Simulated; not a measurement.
IrW: what symmetry allows forces and stress to be

```
Ir W
1.0
     4.65586    0.00000    0.00000
     0.00000    2.79919    0.00000
     0.00000    0.00000    4.89457
Ir W
2 2
Direct
  0.25000 0.49714 0.65512
  0.75000 0.49714 0.34488
  0.25000 0.00286 0.15417
  0.75000 0.00286 0.84583
```

Computed with an electronic-structure code, DFT PBE, scalar-relativistic, plane waves, PAW.

Plane waves to 420 eV, a k mesh through Γ of 10×16×10 on the computed 4-atom cell and Gaussian smearing (0.10 eV); no spin polarisation.

This distorted cell has space group Pma2, with 4 operations.

Question: Without a calculation: in which directions can each atom feel a force?

Answer: A force must be left unchanged by every operation that keeps its atom in place, so it lies in the space that those operations leave fixed. Atoms that the group maps onto each other feel forces of one size.
| atom | site symmetry | operations at the site | equivalent to atom | allowed force (Cartesian) |
| --- | --- | --- | --- | --- |
| Ir1 | m.. | 2 | 1 | in the plane normal to (1.00, 0.00, 0.00) |
| Ir2 | m.. | 2 | 1 | in the plane normal to (1.00, 0.00, 0.00) |
| W3 | m.. | 2 | 3 | in the plane normal to (1.00, 0.00, 0.00) |
| W4 | m.. | 2 | 3 | in the plane normal to (1.00, 0.00, 0.00) |

That leaves 4 independent force components of 12, tied by 1 condition that the forces sum to zero, so 3 remain. A relaxation in this cell that keeps the symmetry moves the atoms in these directions alone.

Question: And the stress tensor?

Answer: It must be invariant under the point group, which leaves 3 independent components: yz, xz, xy vanish.

Question: Do the computed values obey this?

Answer: Yes. Forces (eV/Å):
```
Ir1  0.000  0.077  1.307
Ir2  0.000  0.077 -1.307
W3   0.000 -0.077  1.140
W4   0.000 -0.077 -1.140
```

Stress (GPa, compression positive, xx yy zz yz xz xy): -21.33 -11.36 -11.42 0.00 0.00 0.00. The program imposes the same operations on density, forces and stress, so this confirms the analysis and is no independent test of the calculation.

Spin–orbit coupling is left out, which can shift energies with elements as heavy as these.

Run time: the PBE single point behind this (4 atoms in its input) took 2.1 min of wall time on one thread (processor not recorded). Launch command: `dft run input.yaml --threads 1 --pin off --max-ram 1331MiB --backend cpu --events-out ev --progress --plain --runs-dir out`. The program was a development build.
